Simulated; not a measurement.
Cr:

```
CELL_PARAMETERS angstrom
1.14705 -2.46703 0.00000
1.14705 2.46703 0.00000
0.00000 0.00000 4.06431
ATOMIC_POSITIONS crystal
Cr 0.87053 0.12947 0.75000
Cr 0.12947 0.87053 0.25000
```

This isn't the form of Cr at room conditions, which is bcc.

Base run:

- Program: an electronic-structure code
- Functional: PBEsol
- Potentials or basis: built-in PAW
- Cutoff: 420 eV (not typed: the program's choice for these potentials)
- k mesh: 11 × 11 × 6
- Occupations: fermi-dirac, width 0.05 eV
- Spin: collinear spin, ferromagnetic start
- Starting moments: [4.5, 4.5] μB
- Fixed moment: 9 μB

Its results: pressure 119.2 GPa; site moments Cr +3.56 μB; largest force 0.699 eV/Å.

Task: The run is repeated on the same cell with these changes: fixed moment from 9 μB to 3 μB; moments at the start from [4.5, 4.5] to [1.5, 1.5]. What comes out?

Result: Pressure 12.3 GPa; site moments Cr +1.26 μB; largest force 0.419 eV/Å.

Caveats: the total moment is fixed, so each spin has its own Fermi level; the PAW data sets come from PBE, with cores solved anew for the run's functional, which leaves a small shift of forces and pressure; the thresholds are loose for stress; the pressure on the cell as given is tens of GPa (some runs).

Cost: of two timed runs behind this (PBEsol single point; inputs of 2 atoms), the shorter needed 5 s of wall time and the longer 7.7 s, on 2 threads of Arm Neoverse V1. Launch command: `dft run input.yaml --threads 2 --pin off --max-ram 5632MiB --backend cpu --events-out ev --progress --plain --runs-dir out`. The hosts were shared with other jobs. The program was a development build.
